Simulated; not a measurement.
## How much does the functional matter for the cell of K2PdBr4?

The starting cell is an entry of the Crystallography Open Database (1975):

```yaml
crystal:
  lattice:
    - [7.40900, 0.00000, 0.00000]
    - [0.00000, 7.40900, 0.00000]
    - [0.00000, 0.00000, 4.30900]
  atoms:
    - { symbol: K, position: [0.50000, 0.00000, 0.50000] }
    - { symbol: K, position: [0.00000, 0.50000, 0.50000] }
    - { symbol: Pd, position: [0.00000, 0.00000, 0.00000] }
    - { symbol: Br, position: [0.23323, 0.23323, 0.00000] }
    - { symbol: Br, position: [0.76677, 0.23323, 0.00000] }
    - { symbol: Br, position: [0.76677, 0.76677, 0.00000] }
    - { symbol: Br, position: [0.23323, 0.76677, 0.00000] }
```

Atoms and cell were relaxed at zero pressure with plane-wave PAW DFT (one set of PAW datasets, made under PBE, for all functionals; 420 eV; 4×4×6 Γ-centred mesh, fermi-dirac occupations of width 0.020 eV; no spin polarisation, no spin-orbit coupling, no dispersion correction), keeping the symmetry (P4/mmm, No. 123).

Which functional gives the smallest cell, and how wide is the spread?

The relaxed conventional cells:

```tsv
functional	a (Å)	c (Å)	volume (Å³/atom)	formation energy (eV/atom)
LDA	7.152	4.135	30.21	-1.162
PBEsol	7.343	4.296	33.09	-1.160
PBE	7.543	4.431	36.01	-1.191
the entry	7.409	4.309	33.79	–
```

LDA gives the smallest volume and PBE the largest, 19.2 % more, the usual order, since LDA overbinds and PBE's gradient terms loosen the lattice. Against the entry's volume: LDA -10.6 %, PBEsol -2.1 %, PBE +6.6 %; PBEsol comes nearest. The formation energies span 0.03 eV an atom, lowest under PBE.

Caveats: each relaxation keeps the start's symmetry, so a distorted cell may lie lower; computed cells are at 0 K with fixed nuclei, while the entry holds thermal expansion, often some tenths of a per cent in volume and more in soft crystals; formation energies are at zero smearing against the elements' usual phases under the same functional, gases as free molecules, uncorrected.

Time and hardware: 4 timed runs behind this (inputs of 7 atoms) took 11 to 23 s of wall time each, on 2 threads of AMD EPYC 9R45 (Zen 5). Launch command: `dft run input.yaml --threads 2 --pin off --max-ram 5632MiB --backend cpu --events-out ev --progress --plain --runs-dir out`. The hosts were shared with other jobs. The program was a development build.
